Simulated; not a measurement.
# Pt: one cell under several functionals, part 2 of 2

Aim: hold the geometry of Pt and change the functional (PBEsol, r²SCAN, PBE), with LAPW and PAW, to see how pressure and electronic structure move. Some runs scale the volume too.

Several functionals; a Materials Project cell. The steps go on from the part before.

### Step 7. r²SCAN, PAW

The input, input.yaml:

```yaml
crystal:
  lattice:
    - [0.0, 1.9715751809, 1.9715751809]
    - [1.9715751809, 0.0, 1.9715751809]
    - [1.9715751809, 1.9715751809, 0.0]
  atoms:
    - { symbol: Pt, position: [0.0, 0.0, 0.0] }
kpoints:
  mp_grid: { grid: [16, 16, 16] }
  band_path:
    path:
      - [0.0, 0.0, 0.0]
      - [0.5, 0.0, 0.5]
      - [0.625, 0.25, 0.625]
      - [0.375, 0.375, 0.75]
      - [0.0, 0.0, 0.0]
      - [0.5, 0.5, 0.5]
      - [0.5, 0.25, 0.75]
      - [0.5, 0.0, 0.5]
    npoints: 5
scf:
  occupations: { method: fermi_dirac, width: 0.05 }
hamiltonian:
  xc: r2scan
  pseudopotentials: { kind: paw }
output:
  forces: true
  stress: true
  eigenvalues: true
  efg: { contact_densities: true }
```

What it wrote, cut to the lines that bear on the results:

```text
Pt: output.efg is read without spin–orbit coupling, which moves field gradients at and beside such atoms by some per cent and up to a factor of two; PAW files take it under magnetization.noncollinear and magnetization.spin_orbit
[...]
Pseudopotentials: kind: paw
Pseudopotential: Pt, paw, valence charge 18, recommended cutoff 500 eV (meta_gga)
Functional definition: r2SCAN
[...]
Crystal: 1 atoms, lattice volume = 15.327 Å³
Basis set: ecut = 500 eV, 387 PW (Γ), exchange–correlation on 96×96×96 points (64 copies of the dense FFT grid, shifted against one another)
Bands: 13, of which v1, the nominal top of the filled ones, is band 9 counted from 1 (8 counted from 0)
Symmetry: 48 space group operations
Space group: Fm-3m (ITA 225), of the structure as read, at distance tolerance 2.5e-5 Å
k-points: 145 of 4096
[...]
NSCF: frozen V_eff on 36 k-points
SCF converged after 6 iterations
Free energy (F): -12536.792651 eV
[...]
E sigma→0 (E₀):  -12536.784182 eV
Entropy (-TS):   -0.016939 eV (-16.939 meV/atom)
Fermi energy:    22.604689 eV
[...]
--- Forces (eV/Å), atoms counted from 1 ---
  atom   1  Pt     0.00000000     0.00000000     0.00000000
[...]
--- Stress (GPa, compression-positive) ---
       -0.666568       0.000000      -0.000000
        0.000000      -0.666568       0.000000
        0.000000       0.000000      -0.666568
  P = ⅓ Tr σ = -0.6666 GPa (-6.666 kbar)
--- PAW observables at the nuclei: V_zz in 10²¹ V/m², potentials from the cell's mean, atoms counted from 1 ---
  atom   1  Pt V_zz =    -0.000000   η = 0.0000   by run symmetry: forbidden
            electrostatic potential = -16128.850162 V   contact ρ = 12079121.923813 e/Å³
--- Band table (eV; the first three rows and the last of 145) ---
  k-point 0: bands = ["-77.8739", "-31.2568", "-31.2568", "-31.2568", "12.3421", "18.8067", "18.8067", "18.8067", "20.9128", "20.9128", "38.0227", "43.0925", "43.0925"]
[...]
```

It took 7.6 s on 1 thread, shared host.

This run gives: pressure -0.67 GPa; no gap.

### Step 8. PBE, LAPW

Changes to input.yaml since step 7:

```diff
@@ -23,4 +23,4 @@
 hamiltonian:
-  xc: r2scan
-  pseudopotentials: { kind: paw }
+  xc: pbe
+  pseudopotentials: { kind: all_electron, lapw: { basis_error: 0.00025 } }
 output:
@@ -29,2 +29 @@
   eigenvalues: true
-  efg: { contact_densities: true }
```

What it wrote, cut to the lines that bear on the results:

```text
LAPW: plane waves up to 8.980 Å⁻¹, error target 2.5e-4 eV per atom; small_component_spin mean_spin; Pt in spheres of 1.394 Å, 42 of its electrons in bands, Dirac shells []
[...]
[... 2 set-up lines as earlier in the session ...]
Functional definition: PBE
[...]
Crystal: 1 atoms, lattice volume = 15.327 Å³
Basis set: ecut = 307.2674021683514 eV, 169 PW (Γ), exchange–correlation at level 2
Bands: 26, of which v1, the nominal top of the filled ones, is band 21 counted from 1 (20 counted from 0)
[... 2 set-up lines as earlier in the session ...]
k-points: 145 of 4096
[...]
SCF iter   1: F=—  HF=-500957.663599 eV  |F-HF|=—  |Δ(HF+E_count)|=         —  Δρ=3.02e-2  dr2=7.20e-2  ethr=1.71e-4  ⟨swp⟩=3.0  Hψ=23963  notcnv=0
[...]
the basis was enlarged: its passes take 1.3 MiB over the memory plan, 1 of 1 planned eigensolver slots
[...]
SCF iter   8: F=-500957.325177 eV  HF=-500957.325177 eV  |F-HF|=1.12e-8  |Δ(HF+E_count)|=   7.36e-8  Δρ=1.80e-5  dr2=4.08e-8  ethr=1.77e-9  ⟨swp⟩=2.0  Hψ=10927  notcnv=0
[...]
NSCF: frozen V_eff on 36 k-points
SCF converged after 8 iterations
Free energy (F): -500957.325177 eV
[...]
E sigma→0 (E₀):  -500957.316450 eV
Entropy (-TS):   -0.017453 eV (-17.453 meV/atom)
Fermi energy:    28.279381 eV
[...]
--- Forces (eV/Å), atoms counted from 1 ---
  atom   1  Pt    -0.00000000     0.00000000     0.00000000
[...]
--- Stress (GPa, compression-positive) ---
        5.294466      -0.000000      -0.000000
       -0.000000       5.294466       0.000000
       -0.000000       0.000000       5.294466
  P = ⅓ Tr σ = 5.2945 GPa (52.945 kbar)
--- Band table (eV; the first three rows and the last of 145) ---
[... band rows left out ...]
[...]
```

It took 37 s on 1 thread, shared host.

Result: pressure 5.29 GPa; no gap.

### Step 9. PBE, PAW

Changes to input.yaml since step 8:

```diff
@@ -24,3 +24,3 @@
   xc: pbe
-  pseudopotentials: { kind: all_electron, lapw: { basis_error: 0.00025 } }
+  pseudopotentials: { kind: paw }
 output:
@@ -29 +29,2 @@
   eigenvalues: true
+  efg: { contact_densities: true }
```

What it wrote, cut to the lines that bear on the results:

```text
Pt: output.efg is read without spin–orbit coupling, which moves field gradients at and beside such atoms by some per cent and up to a factor of two; PAW files take it under magnetization.noncollinear and magnetization.spin_orbit
[...]
[... 3 set-up lines as earlier in the session ...]
[...]
Crystal: 1 atoms, lattice volume = 15.327 Å³
Basis set: ecut = 420 eV, 307 PW (Γ), exchange–correlation on 40×40×40 points (8 copies of the dense FFT grid, shifted against one another)
Bands: 13, of which v1, the nominal top of the filled ones, is band 9 counted from 1 (8 counted from 0)
[... 2 set-up lines as earlier in the session ...]
k-points: 145 of 4096
[...]
NSCF: frozen V_eff on 36 k-points
SCF converged after 6 iterations
Free energy (F): -12523.016324 eV
[...]
E sigma→0 (E₀):  -12523.007592 eV
Entropy (-TS):   -0.017463 eV (-17.463 meV/atom)
Fermi energy:    22.882909 eV
[...]
--- Forces (eV/Å), atoms counted from 1 ---
  atom   1  Pt    -0.00000000     0.00000000    -0.00000000
[...]
--- Stress (GPa, compression-positive) ---
        5.339625      -0.000000       0.000000
        0.000000       5.339625      -0.000000
       -0.000000      -0.000000       5.339625
  P = ⅓ Tr σ = 5.3396 GPa (53.396 kbar)
--- PAW observables at the nuclei: V_zz in 10²¹ V/m², potentials from the cell's mean, atoms counted from 1 ---
  atom   1  Pt V_zz =    +0.000000   η = 0.0000   by run symmetry: forbidden
            electrostatic potential = -16128.679650 V   contact ρ = 12084459.232363 e/Å³
--- Band table (eV; the first three rows and the last of 145) ---
  k-point 0: bands = ["-75.5526", "-29.5564", "-29.5564", "-29.5564", "12.8517", "19.1964", "19.1964", "19.1964", "21.3004", "21.3004", "37.5630", "42.4147", "42.4147"]
[...]
```

Run time: 5 s. Hardware: 1 thread, shared host.

Read from it: pressure 5.34 GPa; no gap.

### Step 10. PBE, LAPW, volume × 0.96

The input, input.yaml:

```yaml
crystal:
  lattice:
    - [0.0, 1.9449290066, 1.9449290066]
    - [1.9449290066, 0.0, 1.9449290066]
    - [1.9449290066, 1.9449290066, 0.0]
  atoms:
    - { symbol: Pt, position: [0.0, 0.0, 0.0] }
kpoints:
  mp_grid: { grid: [16, 16, 16] }
scf:
  occupations: { method: fermi_dirac, width: 0.05 }
hamiltonian:
  xc: pbe
  pseudopotentials: { kind: all_electron, lapw: { basis_error: 0.00025 } }
output:
  forces: true
  stress: true
  eigenvalues: true
```

What it wrote, cut to the lines that bear on the results:

```text
LAPW: plane waves up to 9.125 Å⁻¹, error target 2.5e-4 eV per atom; small_component_spin mean_spin; Pt in spheres of 1.375 Å, 42 of its electrons in bands, Dirac shells []
[...]
[... 3 set-up lines as earlier in the session ...]
[...]
Crystal: 1 atoms, lattice volume = 14.714 Å³
Basis set: ecut = 317.2475006319279 eV, 169 PW (Γ), exchange–correlation at level 2
Bands: 26, of which v1, the nominal top of the filled ones, is band 21 counted from 1 (20 counted from 0)
[... 2 set-up lines as earlier in the session ...]
k-points: 145 of 4096
[...]
SCF iter   1: F=—  HF=-500957.608672 eV  |F-HF|=—  |Δ(HF+E_count)|=         —  Δρ=3.12e-2  dr2=7.17e-2  ethr=1.70e-4  ⟨swp⟩=3.0  Hψ=23969  notcnv=0
[...]
the basis was enlarged: its passes take 1.3 MiB over the memory plan, 1 of 1 planned eigensolver slots
[...]
SCF iter   8: F=-500957.281829 eV  HF=-500957.281829 eV  |F-HF|=3.78e-9  |Δ(HF+E_count)|=   3.78e-9  Δρ=1.47e-5  dr2=2.65e-8  ethr=1.47e-9  ⟨swp⟩=2.0  Hψ=10923  notcnv=0
[...]
SCF converged after 8 iterations
Free energy (F): -500957.281829 eV
[...]
E sigma→0 (E₀):  -500957.273637 eV
Entropy (-TS):   -0.016384 eV (-16.384 meV/atom)
Fermi energy:    29.780534 eV
[...]
--- Forces (eV/Å), atoms counted from 1 ---
  atom   1  Pt    -0.00000000    -0.00000000     0.00000000
[...]
--- Stress (GPa, compression-positive) ---
       17.888607      -0.000000       0.000000
       -0.000000      17.888607      -0.000000
        0.000000      -0.000000      17.888607
  P = ⅓ Tr σ = 17.8886 GPa (178.886 kbar)
--- Band table (eV; the first three rows and the last of 145) ---
[... band rows left out ...]
[...]
```

Run time: 23 s. Hardware: 1 thread, shared host.

This run gives: pressure 17.89 GPa; no gap.

### Step 11. PBE, PAW, volume × 0.96

Changes to input.yaml since step 10:

```diff
@@ -13,3 +13,3 @@
   xc: pbe
-  pseudopotentials: { kind: all_electron, lapw: { basis_error: 0.00025 } }
+  pseudopotentials: { kind: paw }
 output:
@@ -18 +18,2 @@
   eigenvalues: true
+  efg: { contact_densities: true }
```

What it wrote, cut to the lines that bear on the results:

```text
Pt: output.efg is read without spin–orbit coupling, which moves field gradients at and beside such atoms by some per cent and up to a factor of two; PAW files take it under magnetization.noncollinear and magnetization.spin_orbit
[...]
[... 3 set-up lines as earlier in the session ...]
[...]
Crystal: 1 atoms, lattice volume = 14.714 Å³
Basis set: ecut = 420 eV, 283 PW (Γ), exchange–correlation on 40×40×40 points (8 copies of the dense FFT grid, shifted against one another)
Bands: 13, of which v1, the nominal top of the filled ones, is band 9 counted from 1 (8 counted from 0)
[... 2 set-up lines as earlier in the session ...]
k-points: 145 of 4096
[...]
SCF converged after 6 iterations
Free energy (F): -12522.972784 eV
[...]
E sigma→0 (E₀):  -12522.964589 eV
Entropy (-TS):   -0.016391 eV (-16.391 meV/atom)
Fermi energy:    24.159277 eV
[...]
--- Forces (eV/Å), atoms counted from 1 ---
  atom   1  Pt    -0.00000000     0.00000000     0.00000000
[...]
--- Stress (GPa, compression-positive) ---
       17.943863      -0.000000      -0.000000
       -0.000000      17.943863       0.000000
       -0.000000      -0.000000      17.943863
  P = ⅓ Tr σ = 17.9439 GPa (179.439 kbar)
--- PAW observables at the nuclei: V_zz in 10²¹ V/m², potentials from the cell's mean, atoms counted from 1 ---
  atom   1  Pt V_zz =    +0.000000   η = 0.0000   by run symmetry: forbidden
            electrostatic potential = -16130.109758 V   contact ρ = 12084477.553743 e/Å³
--- Band table (eV; the first three rows and the last of 145) ---
  k-point 0: bands = ["-74.4290", "-28.4076", "-28.4076", "-28.4076", "13.6682", "20.2178", "20.2178", "20.2178", "22.4680", "22.4680", "38.7265", "43.8050", "43.8050"]
[...]
```

Run time: 3.2 s. Hardware: 1 thread, shared host.

Read from it: pressure 17.94 GPa; no gap.

### Step 12. Functionals side by side

| run | pressure (GPa) | SCF cycles, all passes |
| --- | --- | --- |
| PBEsol, LAPW | -5.26 | 8 |
| PBEsol, PAW | -5.23 | 6 |
| PBEsol, LAPW, volume × 1.04 | -14.37 | 8 |
| PBEsol, PAW, volume × 1.04 | -14.34 | 6 |
| r²SCAN, LAPW | -0.59 | 8 |
| r²SCAN, PAW | -0.67 | 6 |
| PBE, LAPW | 5.29 | 8 |
| PBE, PAW | 5.34 | 6 |
| PBE, LAPW, volume × 0.96 | 17.89 | 8 |
| PBE, PAW, volume × 0.96 | 17.94 | 6 |

### Step 13. What came out

This closing draws on all 2 parts.

| quantity | value |
| --- | --- |
| pressure, PBEsol (LAPW) | -5.26 GPa |
| pressure, r²SCAN (LAPW) | -0.59 GPa |
| pressure, PBE (LAPW) | 5.29 GPa |
| pressure, PBEsol, LAPW, volume × 1.04 | -14.37 GPa |
| pressure, PBE, LAPW, volume × 0.96 | 17.89 GPa |

**Reading.** At the same cell the pressure rises in the order PBEsol (-5.3 GPa) < r²SCAN (-0.6 GPa) < PBE (5.3 GPa) (LAPW): the lower it is, the smaller the cell that the functional wants. A straight line through the two PBEsol volumes puts zero pressure near 14.97 Å³/atom. A straight line through the two PBE volumes puts zero pressure near 15.59 Å³/atom. Over the pairs set side by side here (PBEsol, PBEsol, r²SCAN, PBE, PBE), PAW stays within 0.08 GPa of LAPW. Spin-orbit coupling is left out, though the cell holds Pt; in elements this heavy it can shift bands and gaps by tenths of an eV.
